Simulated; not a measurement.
LDA, PBE, PBEsol and r²SCAN on W

```yaml
crystal:
  lattice:
    - [-1.59730, 1.59730, 1.59730]
    - [1.59730, -1.59730, 1.59730]
    - [1.59730, 1.59730, -1.59730]
  atoms:
    - { symbol: W, position: [0.00000, 0.00000, 0.00000] }
```

Conventional cell: a = 3.195 Å, b = 3.195 Å, c = 3.195 Å, α = 90.00°, β = 90.00°, γ = 90.00°. W (atom 1) is surrounded by 8 W at 2.77 Å.

The structure is an experimental refinement, used without relaxation. It was measured hot, at 2171 K.

Spin–orbit coupling is left out, though it moves levels of the heavy atoms by tenths of an eV or more.

One fixed cell is solved with several functionals by all-electron LAPW, scalar-relativistically. A positive pressure means that the functional wants a larger cell.

Settings: a Γ-centred 14×14×14 k mesh, Fermi–Dirac smearing of 0.03 eV, basis error target 1 meV/atom, no spin polarisation.

```tsv
setting	P (GPa)	lowest level at Γ above −25 eV, from the valence-band top or, without a gap, the Fermi level (eV)
PBE	-2.50	-9.56
LDA	?	-9.53
PBEsol	-10.85	-9.57
r²SCAN	?	-10.06
```

(1) Fill in "P (GPa)" for the row "LDA".

(2) What belongs in the row "r²SCAN", column "P (GPa)"?

## Answers

(1) -16.34.

(2) -7.03.

Timing: 4 timed runs behind this needed 15 to 19 s of wall time each, on one thread of Arm Neoverse V1 (where recorded). Launch command of the longest: `dft run input.yaml --threads 1 --pin off --max-ram 2048MiB --backend cpu --events-out ev --progress --plain --runs-dir out`. Some hosts were shared with other jobs. The program was a development build.
